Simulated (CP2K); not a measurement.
**ThP under changes of volume**

One of the cells (25.187 Å³/atom); the others are scaled copies at fixed shape and fractional positions:

```
Th P
1.0
     4.14546    0.00000    0.00000
     2.07273    3.59008    0.00000
     2.07273    1.19669    3.38476
Th P
1 1
Direct
  0.50000 0.50000 0.50000
  0.00000 0.00000 0.00000
```

- Program: CP2K 2026.2
- Functional: PBE
- Potentials or basis: GTH_POTENTIALS Th GTH-PBE-q12; POTENTIAL_UZH P GTH-PBE-q5; DZVP-MOLOPT-SR-GTH, DZVP-MOLOPT-PBE-GTH basis
- Density cutoff: 6123 eV
- k mesh: 8 × 8 × 8
- Occupations: fermi-dirac, width 0.05 eV
- Spin: no spin polarisation

```csv
volume (Å³/atom),energy over the lowest point (meV/atom),pressure (GPa)
23.705,29.92,7.3
24.199,?,?
24.693,2.24,1.9
25.187,0.00,-0.4
25.681,4.52,-2.5
26.175,15.13,-4.4
```

Problem. What does the run at 24.199 Å³/atom give?

Solution. Energy over the lowest point 11.94 meV/atom; pressure 4.4 GPa.

Worked out: A Birch-Murnaghan fit of order 3 (a polynomial in V^(-2/3)) to the other rows has its minimum at 25.10 Å³/atom with B0 = V·E''(V) = 113 GPa and B' = 4.1. It gives 11.94 meV/atom at 24.199 Å³/atom, against the run's 11.94, and -dE/dV = 4.4 GPa, against 4.4.

Energies are extrapolated to zero smearing.

Caveats: the basis of atomic orbitals isn't converged, which shifts pressures, moduli and gaps.

Timing: 6 timed runs behind this (PBE single point; inputs of 2 atoms) took 91 s to 2 min of wall time each (median 1.9 min), on 4 threads of Arm Neoverse V1. Launch command: `OMP_NUM_THREADS=4 cp2k.psmp -i thp_eos.inp -o thp_eos.out`. The hosts were shared with other jobs.
